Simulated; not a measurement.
## SCF convergence of Al₂Ru against the mixing step

Level of theory: DFT PBE, scalar-relativistic, plane waves, PAW.

```
Al Ru
1.0
     0.00000    3.98984    4.39153
     2.35247    0.00000    4.39153
     2.35247    3.98984    0.00000
Al Ru
4 2
Direct
  0.07906 0.42094 0.07906
  0.42094 0.07906 0.42094
  0.17094 0.82906 0.17094
  0.82906 0.17094 0.82906
  0.75000 0.75000 0.75000
  0.50000 0.50000 0.50000
```

The plane-wave cutoff is 420 eV. The Γ-centred k-mesh is 10×10×10. The occupation rule is Gaussian smearing, 0.01 eV. The spin treatment is unpolarised.

Each run starts from superposed atomic densities and uses the program's default quasi-Newton mixer with a history of 8 with its automatic preconditioner, at most 120 iterations and the default threshold on the density residual; only the mixing step differs.

```tsv
mixing step	iterations	converged	density residual (eV) at iterations 1, 3, 5
0.05	8	yes	8.1 0.57 0.0014
0.1	8	yes	8.1 0.52 0.00077
0.2	8	yes	8.1 0.46 0.00011
0.6	8	yes	8.1 0.61 0.0053
1	9	yes	8.1 0.56 0.0048
```

Cost: 5 runs of about 2.5 core-minutes in all, on Intel Xeon Platinum 8259CL (Skylake/Cascade Lake) (shared hosts).